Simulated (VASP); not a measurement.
# SbPt (P6_3/mmc) in VASP: further runs

The runs below take SbPt through single point, with r2SCAN.

Program: VASP 6.6.1. These are calculated values, not measurements. Logs are shortened: lines on timing, memory, paths and dates and some standing lists are left out, and cuts for length are marked.

## (1) The crystal as given

It takes space group P6_3/mmc (No. 194, hexagonal). Conventional cell: a = 4.120 Å, b = 4.120 Å, c = 5.470 Å, α = 90.00°, β = 90.00°, γ = 120.00°. Pt (site symmetry -3m) is surrounded by 2 Pt at 2.73 Å and 6 Sb at 2.74 Å. Sb (site symmetry -6m2) is surrounded by 6 Pt at 2.74 Å.

## (2) Single point, r2SCAN

Input file INCAR:

```
SYSTEM = SbPt
PREC     = Accurate       ! precision mode
ENCUT    = 340            ! plane-wave cutoff, eV
EDIFF    = 1E-6           ! SCF threshold, eV
ISMEAR   = -1             ! smearing method
SIGMA    = 0.15           ! smearing width, eV
LREAL    = .FALSE.        ! projectors in reciprocal space
LASPH    = .TRUE.         ! aspherical terms in the spheres
NELM     = 100            ! most SCF steps
ALGO     = Normal         ! electronic algorithm
ISIF     = 2              ! what is computed and relaxed
LWAVE    = .FALSE.        ! write WAVECAR
LCHARG   = .FALSE.        ! write CHGCAR
METAGGA  = R2SCAN         ! meta-GGA
LMIXTAU  = .TRUE.       
NBANDS   = 23             ! bands
ADDGRID  = .FALSE.
```

Input file KPOINTS:

```
regular mesh
0
G
  6 6 4
  0 0 0
```

Input file POSCAR:

```
SbPt
1.0
    4.1200000000      0.0000000000      0.0000000000
   -2.0600000000      3.5680246636      0.0000000000
    0.0000000000      0.0000000000      5.4700000000
Pt Sb
2 2
Direct
    0.0000000000      0.0000000000      0.5000000000
    0.0000000000      0.0000000000      0.0000000000
    0.6666666667      0.3333333333      0.7500000000
    0.3333333333      0.6666666667      0.2500000000
```

Potentials or basis: VASP PAW PBE potentials, release 64 (Pt, Sb).

Started as:

```
$ cat potpaw_PBE.64/Pt/POTCAR potpaw_PBE.64/Sb/POTCAR > POTCAR
$ mpirun -np 1 vasp_std > vasp.out
```

OUTCAR:

```text
SYSTEM = SbPt
   PREC = Accurate
   ENCUT = 340
   EDIFF = 1E-6
   ISMEAR = -1
   LREAL = .FALSE.
   LASPH = .TRUE.
   NELM = 100
   ISIF = 2
   METAGGA = R2SCAN

 Found     21 irreducible k-points:

 Following reciprocal coordinates:
            Coordinates               Weight
  0.000000  0.000000  0.000000      1.000000
  0.166667  0.000000  0.000000      6.000000
  0.333333  0.000000  0.000000      6.000000
  0.500000  0.000000  0.000000      3.000000
  0.166667  0.166667  0.000000      6.000000
  0.333333  0.166667  0.000000     12.000000
   k-points           NKPTS =     21   k-points in BZ     NKDIM =     21   number of bands    NBANDS=     23
   number of dos      NEDOS =    301   number of ions     NIONS =      4
   total plane-waves  NPLWV =  28224
   dimension x,y,z NGX =    28 NGY =   28 NGZ =   36
   dimension x,y,z NGXF=    56 NGYF=   56 NGZF=   72
   ions per type =               2   2
   NGX,Y,Z   is equivalent  to a cutoff of  11.30, 11.30, 10.94 a.u.
   NGXF,Y,Z  is equivalent  to a cutoff of  22.60, 22.60, 21.88 a.u.
 SYSTEM =  SbPt
   PREC   = accura    normal or accurate (medium, high low for compatibility)
   ISTART =      0    job   : 0-new  1-cont  2-samecut
   ICHARG =      2    charge: 1-file 2-atom 10-const
   ISPIN  =      1    spin polarized calculation?
   LNONCOLLINEAR =      F non collinear calculations
   LSORBIT =      F    spin-orbit coupling
   LASPH  =      T    aspherical Exc in radial PAW
   ENCUT  =  340.0 eV  24.99 Ry    5.00 a.u.   6.19  6.19  8.22*2*pi/ulx,y,z
   NELM   =    100;   NELMIN=  2; NELMDL= -5     # of ELM steps
   EDIFF  = 0.1E-05   stopping-criterion for ELM
   LREAL  =      F    real-space projection
   EDIFFG = 0.1E-04   stopping-criterion for IOM
   NSW    =      0    number of steps for IOM
   IBRION =     -1    ionic relax: 0-MD 1-quasi-New 2-CG
   NFREE  =      0    steps in history (QN), initial steepest desc. (CG)
   ISIF   =      2    stress and relaxation
   ISYM   =      2    0-nonsym 1-usesym 2-fastsym
   POTIM  = 0.5000    time-step for ionic-motion
   TEBEG  =    0.0;   TEEND  =   0.0 temperature during run
   PSTRESS=    0.0 pullay stress
   NELECT =      30.0000    total number of electrons
   NUPDOWN=      -1.0000    fix difference up-down
   EMIN   =  10.00;   EMAX   =-10.00  energy-range for DOS
   EFERMI =   0.00;   METHOD = LEGACY
   ISMEAR =    -1;   SIGMA  =   0.15  broadening in eV -4-tet -1-fermi 0-gaus
   EFERMI_NEDOS =   21; number of points for ismear=-14 and -15
   IALGO  =     38    algorithm
   IMIX   =      4    mixing-type and parameters
     AMIX     =   0.40;   BMIX     =  1.00
     AMIX_MAG =   1.60;   BMIX_MAG =  1.00
  volume/ion in A,a.u.               =      20.10       135.66
  Fermi-wavevector in a.u.,A,eV,Ry     =   1.178540  2.227118 18.897912  1.388957
  Thomas-Fermi vector in A             =   2.314867
   LORBIT       =      0    0 simple, 1 ext, 2 COOP (PROOUT), +10 PAW based schemes
   METAGGA = R2SCAN    functional components
   LHFCALC =     F    Hartree Fock is set to
   AEXX    =    0.0000 exact exchange contribution
   IVDW    =     0    specifies the selected vdW correction
   LEPSILON=     F    determine dielectric tensor
   LRPA    =     F    only Hartree local field effects (RPA)
 non-spin polarized calculation
  energy-cutoff  :      340.00
  volume of cell :       80.41
 maximum number of plane-waves:      1172
 NGX is ok and might be reduce to    28
   NGX = 13   NGY = 13   NGZ = 17

 number of electron      29.9999990 magnetization

 Free energy of the ion-electron system (eV)
  ---------------------------------------------------
  ext. energy  EPLUGINS =         0.00000000
  ---------------------------------------------------
  free energy    TOTEN  =      -156.19531824 eV

  energy without entropy =     -156.08716146  energy(sigma->0) =     -156.14123985

 E-fermi :  10.2947     XC(G=0): -12.2784

 val. band max:       10.2938888911   @ k =   0.3333   0.0000   0.2500
 cond. band min:      10.5545775134   @ k =   0.1667   0.0000   0.2500
 fundamental gap:      0.2606886223
 Fermi energy:        10.2947191452

 k-point     1 :       0.0000    0.0000    0.0000
  band No.  band energies     occupation
      1      -3.3478      2.00000
      2       0.8957      2.00000
      3       2.7346      2.00000
      4       3.8123      2.00000
      5       3.8123      2.00000
      6       4.0049      2.00000
      7       5.4249      2.00000
      8       5.4249      2.00000
      9       6.3411      2.00000
     10       6.3411      2.00000
     11       7.8621      2.00000
     12       7.8621      2.00000
     13      10.0882      1.59689
     14      10.0882      1.59688
     15      10.9953      0.01856
     16      12.6893      0.00000
     17      12.9520      0.00000
     18      14.0729      0.00000
     19      14.0729      0.00000
     20      14.4880      0.00000
     21      15.8306      0.00000
     22      15.8306      0.00000
     23      18.5283      0.00000

 k-point     2 :       0.1667    0.0000    0.0000
  band No.  band energies     occupation
      1      -2.9877      2.00000
      2       0.5237      2.00000
      3       3.1614      2.00000
      4       3.8953      2.00000
      5       3.9079      2.00000
      6       4.4255      2.00000
      7       5.1298      2.00000
      8       5.4015      2.00000
      9       6.0451      2.00000
     10       6.4659      2.00000
     11       7.8045      2.00000
     12       7.8635      2.00000
     13       8.3638      1.99999
     14       9.5223      1.98846
     15      10.7205      0.11055
     16      12.0148      0.00002
     17      12.9596      0.00000
     18      13.9074      0.00000
     19      14.4268      0.00000
     20      15.6530      0.00000
     21      16.1924      0.00000
     22      17.2411      0.00000
     23      17.3838      0.00000

 k-point     3 :       0.3333    0.0000    0.0000
  band No.  band energies     occupation
      1      -1.9909      2.00000
      2      -0.0651      2.00000
      3       3.1149      2.00000
      4       3.9556      2.00000
      5       4.2426      2.00000
      6       4.4647      2.00000
      7       5.7066      2.00000
      8       5.7164      2.00000
      9       5.7281      2.00000
     10       6.7344      2.00000
     11       6.8262      2.00000
     12       7.7149      2.00000
     13       7.8700      2.00000
     14       8.1737      2.00000
     15       9.3467      1.99641
     16      10.5565      0.29722
     17      12.5018      0.00000
     18      14.4054      0.00000
     19      14.4710      0.00000
     20      15.6370      0.00000
     21      15.9268      0.00000
     22      15.9807      0.00000
     23      18.3023      0.00000

 k-point     4 :       0.5000    0.0000    0.0000
  band No.  band energies     occupation
      1      -0.9383      2.00000
      2      -0.6070      2.00000
      3       2.1478      2.00000
      4       3.9280      2.00000
      5       4.3446      2.00000
      6       4.7016      2.00000
      7       6.2734      2.00000
      8       6.3830      2.00000
      9       6.6696      2.00000
     10       6.7689      2.00000
     11       6.8795      2.00000
     12       7.0816      2.00000
     13       7.3033      2.00000
     14       7.6815      2.00000
     15       7.8766      2.00000
     16       9.7302      1.95464
     17      12.2379      0.00000
     18      14.8099      0.00000
     19      14.8975      0.00000
     20      14.9121      0.00000
     21      15.4090      0.00000
     22      15.9627      0.00000
     23      20.4446      0.00000

 k-point     5 :       0.1667    0.1667    0.0000
  band No.  band energies     occupation
      1      -2.3034      2.00000
      2       0.0965      2.00000
      3       3.5089      2.00000
      4       3.9375      2.00000
      5       3.9553      2.00000
      6       4.5922      2.00000
      7       5.3668      2.00000
      8       5.5171      2.00000
      9       5.6547      2.00000
     10       6.7142      2.00000
     11       6.8894      2.00000
     12       7.7481      2.00000
     13       7.8536      2.00000
     14       8.5400      1.99998
     15      10.0764      1.62168
     16      12.1972      0.00001
     17      12.3034      0.00000
     18      12.6288      0.00000
     19      14.3086      0.00000
     20      15.6081      0.00000
     21      16.1550      0.00000
     22      17.2385      0.00000
     23      17.8479      0.00000

 k-point     6 :       0.3333    0.1667    0.0000
  band No.  band energies     occupation
      1      -1.1636      2.00000
      2      -0.3432      2.00000
      3       2.3993      2.00000
      4       3.8362      2.00000
      5       4.1888      2.00000
      6       4.9098      2.00000
      7       5.5034      2.00000
      8       5.6686      2.00000
      9       6.3625      2.00000
     10       6.7395      2.00000
     11       7.0949      2.00000
     12       7.4925      2.00000
     13       7.7103      2.00000
     14       7.8385      2.00000
     15       8.6024      1.99997
     16      10.7298      0.10422
     17      11.6353      0.00026
     18      12.5286      0.00000
     19      13.6116      0.00000
     20      15.5144      0.00000
     21      17.3977      0.00000
     22      18.2818      0.00000
     23      18.7300      0.00000

 [... further k-points ...]

------------------------ aborting loop because EDIFF is reached ----------------------------------------

  FORCE on cell =-STRESS in cart. coord.  units (eV):
  Direction    XX          YY          ZZ          XY          YZ          ZX
  --------------------------------------------------------------------------------------
  -------------------------------------------------------------------------------------
  Total        2.5757067      2.5757067      3.3607802     -0.0000000      0.0000000     -0.0000000
  in kB       51.3209394     51.3209394     66.9635251     -0.0000000      0.0000000     -0.0000000
  external PRESSURE =      56.5351346 kB  Pullay stress =       0.0000000 kB

 VOLUME and BASIS-vectors are now :
 -----------------------------------------------------------------------------
  energy-cutoff  :      340.00
  volume of cell :       80.41
      direct lattice vectors                 reciprocal lattice vectors
     4.120000000  0.000000000  0.000000000     0.242718447  0.140133560  0.000000000
    -2.060000000  3.568024664  0.000000000     0.000000000  0.280267121  0.000000000
     0.000000000  0.000000000  5.470000000     0.000000000  0.000000000  0.182815356

 POSITION                                       TOTAL-FORCE (eV/Angst)
 -----------------------------------------------------------------------------------
      0.00000      0.00000      2.73500        -0.000000      0.000000     -0.000000
      0.00000      0.00000      0.00000        -0.000000      0.000000     -0.000000
      2.06000      1.18934      4.10250        -0.000000     -0.000000     -0.000000
     -0.00000      2.37868      1.36750         0.000000      0.000000      0.000000
 -----------------------------------------------------------------------------------
    total drift:                               -0.000000      0.000000      0.000000

  FREE ENERGIE OF THE ION-ELECTRON SYSTEM (eV)
  ---------------------------------------------------
  free  energy   TOTEN  =      -156.1953182362 eV

  energy  without entropy=     -156.0871614592  energy(sigma->0) =     -156.14123985
```

It took 87 s on 1 thread of Intel Xeon Platinum 8488C (Sapphire Rapids), shared host; peak memory 0.17 GiB.

The run converged, but some of its settings lie outside the range that counts as converged, so its numbers aren't taken as properties of the crystal.

What came out:

```
Free energy            : -156.1953 eV
Pressure               : 5.7 GPa
Band gap on the k mesh : none (metal or under the smearing width)
```

Caveat: the PAW data sets were made with another functional, which shifts forces and pressure a little.

## (3) Single point, r2SCAN

INCAR is that of step 2.

KPOINTS is that of step 2.

Input file POSCAR:

```
SbPt
1.0
    4.1200000000      0.0000000000      0.0000000000
   -2.0600000000      3.5680246636      0.0000000000
    0.0000000000      0.0000000000      5.4700000000
Pt Sb
2 2
Direct
    0.0130060000     -0.0119710000      0.5014810000
    0.0149840000     -0.0017310000     -0.0069950000
    0.6851590000      0.3542650000      0.7302460000
    0.2843430000      0.6487270000      0.2464250000
```

Potentials or basis: VASP PAW PBE potentials, release 64 (Pt, Sb).

Started as:

```
$ cat potpaw_PBE.64/Pt/POTCAR potpaw_PBE.64/Sb/POTCAR > POTCAR
$ mpirun -np 1 vasp_std > vasp.out
```

OUTCAR:

```text
SYSTEM = SbPt
   PREC = Accurate
   ENCUT = 340
   EDIFF = 1E-6
   ISMEAR = -1
   LREAL = .FALSE.
   LASPH = .TRUE.
   NELM = 100
   ISIF = 2
   METAGGA = R2SCAN

 Found     76 irreducible k-points:

 Following reciprocal coordinates:
            Coordinates               Weight
  0.000000  0.000000  0.000000      1.000000
  0.166667  0.000000  0.000000      2.000000
  0.000000  0.166667  0.000000      2.000000
 -0.166667  0.166667  0.000000      2.000000
  0.333333  0.000000  0.000000      2.000000
[... 236 lines left out ...]
  Direction    XX          YY          ZZ          XY          YZ          ZX
  --------------------------------------------------------------------------------------
  -------------------------------------------------------------------------------------
  Total        2.9368594      4.9742946      4.5744622     -1.3623211     -0.3294837     -0.1600083
  in kB       58.5169055     99.1127887     91.1461310    -27.1442392     -6.5649606     -3.1881652
  external PRESSURE =      82.9252751 kB  Pullay stress =       0.0000000 kB

 VOLUME and BASIS-vectors are now :
 -----------------------------------------------------------------------------
  energy-cutoff  :      340.00
  volume of cell :       80.41
      direct lattice vectors                 reciprocal lattice vectors
     4.120000000  0.000000000  0.000000000     0.242718447  0.140133560  0.000000000
    -2.060000000  3.568024664  0.000000000     0.000000000  0.280267121  0.000000000
     0.000000000  0.000000000  5.470000000     0.000000000  0.000000000  0.182815356

 POSITION                                       TOTAL-FORCE (eV/Angst)
 -----------------------------------------------------------------------------------
     -1.98176      3.52531      2.74310        -0.952075      0.750624     -0.665541
     -1.99470      3.56185      5.43174        -0.816036      0.314280      0.256411
      2.09307      1.26403      3.99445         0.012844     -1.077173      0.742767
     -0.16488      2.31467      1.34794         1.755266      0.012268     -0.333636
 -----------------------------------------------------------------------------------
    total drift:                               -0.000282      0.000131      0.000420

  FREE ENERGIE OF THE ION-ELECTRON SYSTEM (eV)
  ---------------------------------------------------
  free  energy   TOTEN  =      -155.8822432598 eV

  energy  without entropy=     -155.7651074335  energy(sigma->0) =     -155.82367535
```

OSZICAR:

```text
N       E                     dE             d eps       ncg     rms          rms(c)
DAV:   1    -0.115912538853E+02   -0.11591E+02   -0.10108E+04  3592   0.829E+02
DAV:   2    -0.158160168679E+03   -0.14657E+03   -0.13653E+03  4184   0.199E+02
DAV:   3    -0.163170561376E+03   -0.50104E+01   -0.49349E+01  4142   0.395E+01
DAV:   4    -0.163220168085E+03   -0.49607E-01   -0.49579E-01  3944   0.442E+00
DAV:   5    -0.163221049038E+03   -0.88095E-03   -0.88088E-03  4345   0.603E-01    0.144E+01
DAV:   6    -0.157096805094E+03    0.61242E+01   -0.28487E+00  3776   0.140E+01    0.790E+00
DAV:   7    -0.155292717436E+03    0.18041E+01   -0.63355E-01  3594   0.550E+00    0.356E+00
DAV:   8    -0.155792621120E+03   -0.49990E+00   -0.65655E-01  3644   0.471E+00    0.146E+00
DAV:   9    -0.155691173642E+03    0.10145E+00   -0.29489E-01  3594   0.338E+00    0.225E-01
DAV:  10    -0.155880759406E+03   -0.18959E+00   -0.10196E-01  3748   0.193E+00    0.215E-01
DAV:  11    -0.155868730686E+03    0.12029E-01   -0.10184E-02  4161   0.616E-01    0.185E-01
DAV:  12    -0.155881214021E+03   -0.12483E-01   -0.42345E-03  3685   0.391E-01    0.867E-02
DAV:  13    -0.155882159359E+03   -0.94534E-03   -0.13732E-03  4065   0.224E-01    0.335E-02
DAV:  14    -0.155882238972E+03   -0.79613E-04   -0.99317E-05  3769   0.614E-02    0.236E-02
DAV:  15    -0.155882228515E+03    0.10457E-04   -0.12210E-05  3958   0.236E-02    0.130E-02
DAV:  16    -0.155882243175E+03   -0.14660E-04   -0.16140E-05  3727   0.236E-02    0.490E-03
DAV:  17    -0.155882243260E+03   -0.85017E-07   -0.94481E-07  2637   0.706E-03
   1 F= -.15588224E+03 E0= -.15582368E+03  d E =-.117136E+00
```

stdout:

```text
POSCAR found type information on POSCAR PtSb
 POSCAR found :  2 types and       4 ions
 scaLAPACK will be used
 -----------------------------------------------------------------------------
|                                                                             |
|                                                                             |
|     You enforced a specific xc type in the INCAR file but a different       |
|     I HOPE YOU KNOW WHAT YOU ARE DOING!                                     |
|                                                                             |
 -----------------------------------------------------------------------------

 LDA part: xc-table for (None), standard interpolation
 POSCAR, INCAR and KPOINTS ok, starting setup
 FFT: planning ... GRIDC
 FFT: planning ... GRID_SOFT
 FFT: planning ... GRID
 WAVECAR not read
 entering main loop
```

Run time: 5.4 min. Hardware: 1 thread of Intel Xeon Platinum 8488C (Sapphire Rapids), shared host; peak memory 0.21 GiB.

These settings aren't checked as converged: the numbers below hold their error.

Results:

```yaml
Free_energy: -155.8822 eV
Pressure: 8.3 GPa
Largest_force: 1.787 eV/Å
Band_gap_on_the_k_mesh: none (metal or under the smearing width)
```

Caveat: the PAW data sets were made with another functional, which shifts forces and pressure a little.

## (4) Single point, r2SCAN

Edit INCAR of step 3 so:

```diff
@@ -2,3 +2,3 @@
 PREC     = Accurate       ! precision mode
-ENCUT    = 340            ! plane-wave cutoff, eV
+ENCUT    = 400            ! plane-wave cutoff, eV
 EDIFF    = 1E-6           ! SCF threshold, eV
```

KPOINTS is that of step 3.

Input file POSCAR:

```
SbPt
1.0
    4.1200000000      0.0000000000      0.0000000000
   -2.0600000000      3.5680246636      0.0000000000
    0.0000000000      0.0000000000      5.4700000000
Pt Sb
2 2
Direct
    0.0000000000      0.0000000000      0.5000000000
    0.0000000000      0.0000000000      0.0000000000
    0.6666666667      0.3333333333      0.7500000000
    0.3333333333      0.6666666667      0.2500000000
```

Started as:

```
$ cat potpaw_PBE.64/Pt/POTCAR potpaw_PBE.64/Sb/POTCAR > POTCAR
$ mpirun -np 1 vasp_std > vasp.out
```

Wall time 2 min (1 thread of Intel Xeon Platinum 8488C (Sapphire Rapids), shared host); peak memory 0.18 GiB.

These settings aren't checked as converged: the numbers below hold their error.

Results:

```
Free energy            : -156.1940 eV
Pressure               : 5.9 GPa
Band gap on the k mesh : none (metal or under the smearing width)
```

Caveat: the PAW data sets were made with another functional, which shifts forces and pressure a little.
